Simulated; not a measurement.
**TiPd: equation of state with HSE06**

The system is TiPd.

```
Pd Ti
1.0
     3.18000    0.00000    0.00000
     0.00000    3.18000    0.00000
     0.00000    0.00000    3.18000
Pd Ti
1 1
Direct
  0.00000 0.00000 0.00000
  0.50000 0.50000 0.50000
```

* Program: an electronic-structure code
* Task: equation of state
* Functional: HSE06
* Potentials or basis: built-in PAW
* Cutoff: 420 eV
* Density cutoff: 1680 eV
* k mesh: 6 × 6 × 6
* Occupations: fermi-dirac, width 0.05 eV
* Spin: no spin polarisation

- Equilibrium volume: 15.72 Å³/atom
- Bulk modulus: 160 GPa
- Pressure derivative of the bulk modulus: 4.8 (rough: it moves with the points fitted)

Energy against volume, from the lowest point:
| volume (Å³/atom) | energy (meV/atom) |
| --- | --- |
| 15.114 | 12.70 |
| 15.436 | 2.60 |
| 15.757 | 0.00 |
| 16.079 | 3.87 |
| 16.400 | 13.30 |
| 16.722 | 27.98 |
| 17.043 | 47.30 |

All runs of the series together: 2.7 min on 2 threads of AMD EPYC 7R13 Processor (Zen 3), on a shared host.

Caveat: the PAW data sets were made with another functional, which shifts forces and pressure a little.
